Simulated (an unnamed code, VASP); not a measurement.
**B27P27H (start site: H_i (antibonding, by P)) in two plane-wave programs**

Wanted: the spread between two codes on one cell, functional and k mesh. The cell is taken from a series of runs on this material, whose earlier steps may have relaxed, scaled, displaced or heated it; both programs get it as it stands.

Main program and level: unnamed code; plane waves, with VASP 6.6.1 beside it; r2SCAN.

## (1) The starting structure

The cell holds 55 atoms: 27 B, 27 P and 1 H. Cell: a = 9.623 Å, b = 9.623 Å, c = 9.623 Å, α = 60.0°, β = 60.0°, γ = 60.0°. It derives from BP (BP (F-43m)). Nearest the centre at fractional (0.189, 0.523, 0.523): H55 at 0.49 Å, P32 at 1.44 Å, B17 at 2.03 Å, B9 at 2.03 Å, B15 at 2.04 Å, P31 at 2.19 Å, P50 at 2.19 Å, P29 at 2.20 Å.

Structure file:

```cif
data_structure
_symmetry_space_group_name_H-M 'P 1'
_symmetry_Int_Tables_number 1
_cell_length_a 9.6234
_cell_length_b 9.6234
_cell_length_c 9.6234
_cell_angle_alpha 60.000
_cell_angle_beta 60.000
_cell_angle_gamma 60.000
_cell_volume 630.20
loop_
_atom_site_label
_atom_site_type_symbol
_atom_site_fract_x
_atom_site_fract_y
_atom_site_fract_z
_atom_site_occupancy
B1 B 0.00084 0.00003 0.00087 1
B2 B 0.00083 0.99997 0.33425 1
B3 B 0.00081 0.00005 0.66760 1
B4 B 0.00083 0.33341 0.00081 1
B5 B 0.00084 0.33341 0.33425 1
B6 B 0.99958 0.33215 0.66885 1
B7 B 0.00081 0.66676 0.00089 1
B8 B 0.99958 0.66801 0.33299 1
B9 B 0.99928 0.66816 0.66900 1
B10 B 0.33415 0.00002 0.00085 1
B11 B 0.33418 0.00005 0.33423 1
B12 B 0.33446 0.99908 0.66788 1
B13 B 0.33418 0.33339 0.00089 1
B14 B 0.33542 0.33217 0.33300 1
B15 B 0.33557 0.33187 0.66899 1
B16 B 0.33447 0.66705 0.99991 1
B17 B 0.33557 0.66815 0.33271 1
B18 B 0.33450 0.66709 0.66792 1
B19 B 0.66747 0.00005 0.00088 1
B20 B 0.66745 0.00003 0.33425 1
B21 B 0.66743 0.00002 0.66757 1
B22 B 0.66745 0.33342 0.00087 1
B23 B 0.66738 0.33341 0.33425 1
B24 B 0.66746 0.33339 0.66760 1
B25 B 0.66743 0.66674 0.00085 1
B26 B 0.66746 0.66676 0.33423 1
B27 B 0.66648 0.66706 0.66789 1
P28 P 0.25084 0.24978 0.25062 1
P29 P 0.25086 0.24971 0.58428 1
P30 P 0.25085 0.24968 0.91799 1
P31 P 0.25086 0.58344 0.25054 1
P32 P 0.25070 0.58328 0.58412 1
P33 P 0.25078 0.58336 0.91745 1
P34 P 0.25085 0.91715 0.25052 1
P35 P 0.25078 0.91662 0.58420 1
P36 P 0.25079 0.91659 0.91742 1
P37 P 0.58448 0.24975 0.25059 1
P38 P 0.58457 0.24968 0.58427 1
P39 P 0.58410 0.25000 0.91752 1
P40 P 0.58457 0.58343 0.25052 1
P41 P 0.58404 0.58336 0.58420 1
P42 P 0.58401 0.58337 0.91743 1
P43 P 0.58410 0.91668 0.25083 1
P44 P 0.58400 0.91659 0.58421 1
P45 P 0.58408 0.91666 0.91750 1
P46 P 0.91742 0.24999 0.25083 1
P47 P 0.91720 0.24978 0.58425 1
P48 P 0.91716 0.24975 0.91791 1
P49 P 0.91720 0.58341 0.25062 1
P50 P 0.91713 0.58344 0.58428 1
P51 P 0.91710 0.58343 0.91799 1
P52 P 0.91717 0.91706 0.25059 1
P53 P 0.91710 0.91715 0.58427 1
P54 P 0.91742 0.91668 0.91752 1
H55 H 0.16851 0.50129 0.50221 1
```

## (2) the unnamed code: single point, r2SCAN

The unnamed code runs on its default PAW (the set named soft_2) files.

With cell and atoms fixed, the geometry can't cause a difference; cores, projectors, grids and the points listed under the comparison can.

The input, input.yaml:

```yaml
crystal:
  checkpoint: "../q0_M1.relax.run"
  host: checkpoint
basis:
  ecutwfc: 500
  xc_grid: 2
hamiltonian:
  xc: r2scan
kpoints:
  mp_grid: { grid: [2, 2, 2], shift: [0.5, 0.5, 0.5] }
magnetization:
  spin_polarized: true
  initial_magnetization: 1
  spin_locking: { lock_magnetization: hard }
scf:
  occupations: { method: fixed }
  max_iter: 60
output:
  forces: true
  eigenvalues: true
  charged_corrections:
    epsilon: 9.31
    static_epsilon: 9.42
    defect_position: [0.189277, 0.522611, 0.522611]
  eigenstates: { localisation: true }
  populations: true
  efg: {}
checkpoint:
  read: "../q0_M1.relax.run"
  write: "../q0_M1.point.run"
  compress: false
  write_wavefunctions: false
  write_every: 100000
```

The run is started by

```console
> dft run input.yaml --threads 4 --pin off --max-ram 7536MiB --backend cpu --events-out ev --progress --plain --runs-dir out
```

Numbers of over 12 decimals in the logs are rounded to 6 here.

Output:

```text
Warning: This run holds its total moment fixed (magnetization.spin_locking.lock_magnetization: hard) and mixes its density by anderson or broyden (scf.mixing.algorithm, typed or taken by auto). Slabs with a fixed moment have converged under broyden above another state at the same moment, at the default mixing steps and at smaller ones, and under scf.lower_state_search: standard, light or off a state that such a mixer [...]
crystal.checkpoint: the structure is that of <dir>, a `relax` run, at its step 6: its result, under r2scan at a charge of 0 e; 55 atoms read, 0 with a starting moment; crystal.structure_sha256 for this input is
Engine: dft, aarch64-unknown-linux-gnu
Pseudopotentials: kind: paw
Pseudopotential: B, paw, valence charge 3, recommended cutoff 500 eV (meta_gga), B.paw
Pseudopotential: P, paw, valence charge 5, recommended cutoff 500 eV (meta_gga), P.paw
Pseudopotential: H, paw, valence charge 1, recommended cutoff 500 eV (meta_gga), H.paw
Functional definition: r2SCAN
  parameter k0 = 0.174
  parameter k1 = 0.065
  parameter a1 = 4.9479
  exchange = r2scan_x(k0 = k0, k1 = k1, a1 = a1)
  correlation = r2scan_c
Crystal: 55 atoms, lattice volume = 630.197 Å³
Basis set: ecut = 500 eV, 16049 PW (Γ), exchange–correlation on 144×144×144 points (8 copies of the dense FFT grid, shifted against one another)
Bands: 164, of which v1, the nominal top of the filled ones, is band 109 counted from 1 (108 counted from 0)
Symmetry: 1 space group operations
Space group: P1 (ITA 1), of the structure as read, at distance tolerance 8.6e-5 Å
Magnetic group: BNS 1.1 (UNI 1), of the structure as read, at distance tolerance 8.6e-5 Å
k-points: 4 of 8 (time reversal used)
Non-local potential: B, projectors of the file, l = 0: 2, l = 1: 2, l = 2: 1
Non-local potential: P, projectors of the file, l = 0: 2, l = 1: 2, l = 2: 2
Non-local potential: H, projectors of the file, l = 0: 2, l = 1: 1
PAW form: soft (Blöchl's): semilocal exchange-correlation on the pseudo side does not see the compensation charge
PAW frozen core: B, regenerated for the run's functional (the file was generated under x = pbe(κ = 0.804, μ = 0.219515), c = pbe(β = 0.066725))
PAW frozen core: P, regenerated for the run's functional (the file was generated under x = pbe(κ = 0.804, μ = 0.219515), c = pbe(β = 0.066725))
PAW one-centre angular grid: B, 302 points (default); XC on 160 Gauss nodes
PAW one-centre angular grid: P, 302 points (default); XC on 160 Gauss nodes
PAW one-centre angular grid: H, 302 points (default); XC on 160 Gauss nodes
Initial density: read from a saved state, or passed on in memory by an earlier SCF of this step, an earlier step, the calling program or the single point that the run made first
Stability of the state it starts from, as read at its close in the collinear treatment: not read, because the mixer in use, unlike msr1, does not test its closes by its own steps (another_mixer); its run was given moments
Starting moments: Σ|m| = 1 μB on 55 of 55 sites; this step starts from the density that it was given
Initial wavefunctions: those read from a saved state, or passed on in memory by an earlier step or the calling program
Functional: x = r2scan, c = r2scan; τ floored in thin density (d = 2e-4 eV/Å³)
SCF iter   1: F=—  HF=-24763.533652 eV  |F-HF|=—  |Δ(HF+E_count)|=         —  Δρ=5.86e-7 (↑5.74e-7 ↓5.86e-7)  dr2=4.36e-9  dr2_τ=5.13e-11  dr2_m=4.39e-11  M=1.000 μB ∫|m|=1.175 μB  β_m=1.20  ethr=6.36e-12  ⟨swp⟩=3.5  Hψ=3083  notcnv=0
preconditioner: auto → Resta (q_TF=auto, 2.284 Å⁻¹)  ε∞=4.6  [insulator: Δε(μ)=0.588 eV  Ē_g=11.426 eV  n_scr=136 (ndim 8)  ℏωp=21.8 eV  f_vac=0.000  ε∞_Penn≈4.6]
spin=Collinear: Resta preconditioning applied to the charge; magnetization (m = ρ↑ − ρ↓) channel mixes plain (no charge-response kernel on spin).
SCF iter   2: F=-24763.533652 eV  HF=-24763.533652 eV  |F-HF|=3.99e-9  |Δ(HF+E_count)|=   3.32e-9  Δρ=4.44e-7 (↑4.37e-7 ↓4.44e-7)  dr2=2.57e-9  dr2_τ=2.83e-11  dr2_m=5.10e-12  M=1.000 μB ∫|m|=1.175 μB  ethr=2.01e-12  ⟨swp⟩=2.0  Hψ=2210  notcnv=0
SCF 1 converged in 2 iterations: F = -24763.533652 eV  dr2 = 2.57e-9
  greatest PAW one-centre occupation: 0.775 electrons in one spin orbital (limit 2), on the P atom at site 45 (counted from 0), in its partial waves of l = 0
[...]
atom  53  B  V_zz =    +0.053280   η = 0.4012   by run symmetry: allowed
            electrostatic potential = -325.923756 V   contact ρ = 484.748729 e/Å³   contact ρ_s (e/Å³): all electrons +0.179319, valence +0.186910
  atom  54  P  V_zz =    +0.170672   η = 0.0737   by run symmetry: allowed
            electrostatic potential = -1495.209498 V   contact ρ = 15990.632620 e/Å³   contact ρ_s (e/Å³): all electrons +0.004994, valence +0.004760
  atom  55  H  V_zz =    +0.036628   η = 0.0532   by run symmetry: allowed
            electrostatic potential = -42.099325 V   contact ρ = 2.502757 e/Å³   contact ρ_s (e/Å³): all electrons +1.499694, valence +1.513747
--- Band table (eV; the first three rows and the last of 8) ---
  k-point 0 ↑: bands = [... 105 lower, 8.2191, 8.3761, 9.0229, 9.0233, 11.0735, 11.0737, 11.2050, 11.4205, ... 51 higher]
  k-point 1 ↑: bands = [... 105 lower, 8.0201, 8.4977, 8.6858, 8.8302, 11.1082, 11.8774, 11.9862, 11.9902, ... 51 higher]
  k-point 2 ↑: bands = [... 105 lower, 8.0203, 8.4977, 8.6859, 8.8304, 11.1083, 11.8774, 11.9863, 11.9903, ... 51 higher]
  k-point 3 ↓: bands = [... 105 lower, 8.0406, 8.5349, 8.7073, 10.0752, 11.1985, 11.8925, 12.0018, 12.0033, ... 51 higher]
--- Löwdin populations: 55 sites ---
  site symbol       q [e]    m [muB]
     0      B      3.6886     0.0030
     1      P      4.2421     0.0022
     2      B      3.6890     0.0046
     3      P      4.2566    -0.0153
     4      B      3.6883     0.0030
     5      P      4.2416     0.0022
     6      B      3.6890     0.0047
     7      P      4.2566    -0.0153
     8      B      3.6889     0.0037
     9      P      4.2573    -0.0194
    10      B      3.6807     0.0284
    11      P      4.2434    -0.0015
    12      B      3.6883     0.0030
    13      P      4.2416     0.0022
    14      B      3.6807     0.0284
    15      P      4.2434    -0.0015
    16      B      3.6795     0.0343
    17      P      4.2434    -0.0016
    18      B      3.6884     0.0033
    19      P      4.2420     0.0022
    20      B      3.6883     0.0029
    21      P      4.2416     0.0022
    22      B      3.6950     0.0578
    23      P      4.2454     0.0004
[...]
47      P      4.2416     0.0022
    48      B      3.6884     0.0033
    49      P      4.2420     0.0023
    50      B      3.6883     0.0030
    51      P      4.2416     0.0022
    52      B      3.6950     0.0581
    53      P      4.2454     0.0004
    54      H      0.9720     0.5082
  spilling = 0.008503 (of n_electrons = 217.000000)
```

Wall time 57 s (4 threads of Arm Neoverse V1, shared host); peak memory 3 GiB.

## (3) VASP: single point, r2SCAN

The same cell, functional and mesh now go to VASP, with its own data sets.

Lines of VASP's logs that name or quote its potential files are left out.

The input, INCAR:

```
SYSTEM = B27P27H
PREC = Accurate
ENCUT = 460
EDIFF = 1E-06
NELM = 200
ISMEAR = 0
SIGMA = 0.01
LREAL = Auto
ALGO = Normal
METAGGA = R2SCAN
LASPH = .TRUE.
NBANDS = 152
ISPIN = 2
MAGMOM = 0 0 0 0 0 0.02 0 0.02 0.02 0 0 0.03 0 0.02 0.02 0.03 0.02 0.04 -0 0 0 0 0 0 0 0 0.03 0 0.01 0 0.01 0.01 0 0 0 -0 0 0 0 0 0 -0 0 -0 0 -0 0 0 0 0.01 0 0 0 0 0.39
LORBIT = 11
LWAVE = .FALSE.
LCHARG = .FALSE.
ISIF = 2
ISYM = 0
NUPDOWN = 1
GGA_COMPAT = .FALSE.
LMIXTAU = .TRUE.
KPAR = 4
```

The input, POSCAR:

```
B27P27H
1.0
    0.0000000000      6.8048027042      6.8048027042
    6.8048027042      0.0000000000      6.8048027042
    6.8048027042      6.8048027042      0.0000000000
B P H
27 27 1
Direct
    0.0008354803      0.0000297641      0.0008658912
    0.0008266623      0.9999660015      0.3342483692
    0.0008119364      0.0000477598      0.6675986851
    0.0008297068      0.3334083989      0.0008058188
    0.0008372792      0.3334122836      0.3342514162
    0.9995751916      0.3321515945      0.6688492016
    0.0008123903      0.6667588548      0.0008864827
    0.9995762639      0.6680069154      0.3329899259
    0.9992822348      0.6681609817      0.6690024473
    0.3341546339      0.0000156275      0.0008521553
    0.3341755139      0.0000489115      0.3342318020
    0.3344628700      0.9990785965      0.6678834938
    0.3341787825      0.3333941453      0.0008866902
    0.3354213103      0.3321662917      0.3329976357
    0.3355741015      0.3318685277      0.6689908471
    0.3344665427      0.6670487833      0.9999087405
    0.3355734568      0.6681501985      0.3327056701
    0.3344964453      0.6670869198      0.6679194736
    0.6674658362      0.0000491326      0.0008847963
    0.6674474243      0.0000289680      0.3342542991
    0.6674289922      0.0000192496      0.6675719093
    0.6674466165      0.3334181729      0.0008671921
    0.6673826807      0.3334095117      0.3342479065
    0.6674636404      0.3333948143      0.6676009568
    0.6674324797      0.6667354560      0.0008544509
    0.6674647341      0.6667621283      0.3342301444
    0.6664787858      0.6670552573      0.6678851934
    0.2508370734      0.2497813713      0.2506214569
    0.2508587688      0.2497070696      0.5842794034
    0.2508510380      0.2496830038      0.9179925057
    0.2508624545      0.5834379922      0.2505449792
    0.2507034266      0.5832775629      0.5841170675
    0.2507835352      0.5833616785      0.9174541837
    0.2508539616      0.9171482312      0.2505212800
    0.2507829900      0.9166170500      0.5841989499
    0.2507915491      0.9165856426      0.9174241168
    0.5844846905      0.2497475875      0.2505875324
    0.5845714792      0.2496836558      0.5842694667
    0.5840989610      0.2499964582      0.9175194670
    0.5845722377      0.5834290939      0.2505234499
    0.5840364739      0.5833620796      0.5842002607
    0.5840073041      0.5833679128      0.9174275310
    0.5841004805      0.9166780678      0.2508342310
    0.5840047783      0.9165881844      0.5842088460
    0.5840800830      0.9166550200      0.9174960423
    0.9174164908      0.2499906720      0.2508336869
    0.9171999840      0.2497799038      0.5842541917
    0.9171644633      0.2497459472      0.9179076980
    0.9172018168      0.5834131865      0.2506211191
    0.9171298355      0.5834354359      0.5842778205
    0.9171002759      0.5834300365      0.9179949284
    0.9171665868      0.9170638178      0.2505861260
    0.9171002634      0.9171518435      0.5842716681
    0.9174150059      0.9166786449      0.9175181473
    0.1685102288      0.5012919674      0.5022139005
```

The input, KPOINTS:

```
Points of the shifted mesh
8
Reciprocal
 0.2500000000  0.2500000000  0.2500000000 1
 0.2500000000  0.2500000000  0.7500000000 1
 0.2500000000  0.7500000000  0.2500000000 1
 0.2500000000  0.7500000000  0.7500000000 1
 0.7500000000  0.2500000000  0.2500000000 1
 0.7500000000  0.2500000000  0.7500000000 1
 0.7500000000  0.7500000000  0.2500000000 1
 0.7500000000  0.7500000000  0.7500000000 1
```

Potentials, in the order of the species: B, P and H (PBE family, release 64).

The run is started by

```console
> mpirun -np 8 vasp_std
```

Output:

```text
[banner, memory and clock lines left out]
running    8 mpi-ranks, on    1 nodes
[...]
|                                                                             |
|           W    W    AA    RRRRR   N    N  II  N    N   GGGG   !!!           |
|           W    W   A  A   R    R  NN   N  II  NN   N  G    G  !!!           |
|           W    W  A    A  R    R  N N  N  II  N N  N  G       !!!           |
|           W WW W  AAAAAA  RRRRR   N  N N  II  N  N N  G  GGG   !            |
|           WW  WW  A    A  R   R   N   NN  II  N   NN  G    G                |
|           W    W  A    A  R    R  N    N  II  N    N   GGGG   !!!           |
|                                                                             |
|     For optimal performance we recommend to set                             |
|       NCORE = 2 up to number-of-cores-per-socket                            |
|     NCORE specifies how many cores store one orbital (NPAR=cpu/NCORE).      |
|     This setting can greatly improve the performance of VASP for DFT.       |
[...]
|                                                                             |
|     You enforced a specific xc type in the INCAR file but a different       |
|     [... a line on the potential file left out ...]
|     I HOPE YOU KNOW WHAT YOU ARE DOING!                                     |
|                                                                             |

 LDA part: xc-table for (None), standard interpolation
 POSCAR, INCAR and KPOINTS ok, starting setup
[...]
entering main loop
       N       E                     dE             d eps       ncg     rms          rms(c)
DAV:   1     0.502960160120E+03    0.50296E+03   -0.91411E+04  4864   0.119E+03
DAV:   2    -0.456291510260E+03   -0.95925E+03   -0.90486E+03  5896   0.217E+02
DAV:   3    -0.516937411308E+03   -0.60646E+02   -0.59754E+02  6032   0.510E+01
DAV:   4    -0.518211700620E+03   -0.12743E+01   -0.12651E+01  6152   0.780E+00
[...]
DAV:  18    -0.467882670261E+03   -0.14114E-05   -0.17811E-06  3888   0.439E-03    0.396E-03
DAV:  19    -0.467882671952E+03   -0.16908E-05   -0.14972E-06  3520   0.321E-03    0.270E-03
DAV:  20    -0.467882671802E+03    0.14949E-06   -0.26233E-07  3032   0.116E-03
   1 F= -.46788267E+03 E0= -.46788267E+03  d E =-.357489E-15  mag=     1.0000
```

Parts of OUTCAR (step 3):

```text
  FREE ENERGIE OF THE ION-ELECTRON SYSTEM (eV)
  ---------------------------------------------------
  free  energy   TOTEN  =      -467.8826718022 eV

  energy  without entropy=     -467.8826718022  energy(sigma->0) =     -467.88267180

 magnetization (x)
# of ion       s       p       d       tot
------------------------------------------
    1        0.000   0.001   0.000   0.001
    2        0.002   0.001   0.000   0.003
    3        0.000   0.001   0.000   0.001
    4        0.002   0.001   0.000   0.003
    5        0.002   0.001   0.000   0.002
    6        0.006   0.012   0.000   0.018
    7        0.000   0.001   0.000   0.001
    8        0.006   0.012   0.000   0.018
    9        0.007   0.015   0.000   0.021
   10        0.001   0.001   0.000   0.002
   11        0.000   0.001   0.000   0.001
   12        0.008   0.026   0.000   0.034
   13        0.000   0.001   0.000   0.001
[...]
--------------------------------------------------
tot          0.351   0.190   0.000   0.541

[... 1 further part left out ...]
```

The run ends at a pressure of 0.12 GPa, with forces up to 0.024 eV/Å.

## (4) Comparison

Known differences besides the potentials themselves: VASP starts from the moments at which the unnamed code ended; VASP keeps PBE cores, the unnamed code makes them for the functional; fixed occupations in the unnamed code, narrow Gaussian smearing in VASP; the cutoff is 500 eV in the unnamed code and 460 eV in VASP (PREC = Accurate, projectors in real space); site moments are counted in spheres of each program's own size. Total energies have different zeros and are not compared.

Compared:

```
                             quantity  unnamed  VASP  difference
total moment, fixed by the input (μB)    1.00  1.00        0.00
                   moment on H55 (μB)    0.39  0.25       +0.13
```

The largest component of a force difference here is 7 meV/Å.

## (5) Summary of results

| Property | Result |
| --- | --- |
| difference in moment on H55 (single point, r2SCAN) | 0.13 μB |

What this shows: The difference in moment on H55 is 0.13 μB (single point, r2SCAN). How closely two codes agree says nothing of how well the functional describes the real material.

[Lines on the potential files, build, host, timing and source positions are cut from VASP's logs without a mark.]

[Logs are printed without paths, hosts, clocks, repeated set-up lines and the standing remarks that a program may print on its own settings, such as how far it seeks lower states.]

[Hosts, paths, dates, database ids (printed as entryN), source tags and the programs' standing remarks are cut or masked in the printed files.]

[VASP runs that did not converge can be left out without a line of their own.]
